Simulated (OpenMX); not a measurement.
**TaS2: equation of state with PBE**

The system is TaS2.

```xyz
3
Lattice="3.3500 0.0000 0.0000 -1.6750 2.9012 0.0000 0.0000 0.0000 5.8600" Properties=species:S:1:pos:R:3 pbc="T T T"
Ta    0.0000    0.0000    0.0000
S     1.6750    0.9671    4.3950
S     0.0000    1.9341    1.4650
```

* Program: OpenMX 3.8.5
* Task: equation of state
* Functional: PBE
* Potentials or basis: OpenMX 2013 PBE set, Ta7.0-s3p2d2, S7.0-s2p2d1, fixed grid of 35 × 35 × 70 points
* k mesh: 9 × 9 × 5
* Occupations: fermi-dirac, width 0.05 eV
* Spin: no spin polarisation
* Mixing scheme: rmm-diisk
* SCF threshold: 1e-08 Ha
* Solver: band
* Grid points, held for all volumes: 35 × 35 × 70

```json
{"Equilibrium volume": "20.56 Å³/atom (rough: see the caveat)", "Bulk modulus at fixed shape and positions": "117 GPa (rough)"}
```

Energy against volume, from the lowest point:
```
volume (Å³/atom)  energy (meV/atom)
          17.845             164.02
          18.225             115.94
          18.605              77.28
          18.984              47.11
          19.364              24.66
          19.744               9.16
          20.123               0.00
```

Caveat: the minimum lies near or beyond the end of the volumes run; volumes in these bases differ from converged ones by about 1 %, for some elements by several; the cell was scaled at fixed shape and fractional positions, which overstates the stiffness of a crystal with free parameters, most of all of layers and chains; this functional lacks dispersion, which binds the layers, so the pressure and a relaxed spacing across them are unreliable; the basis of atomic orbitals isn't converged, which shifts pressures, moduli and gaps. Spin-orbit coupling is left out, which matters for the levels of Ta.
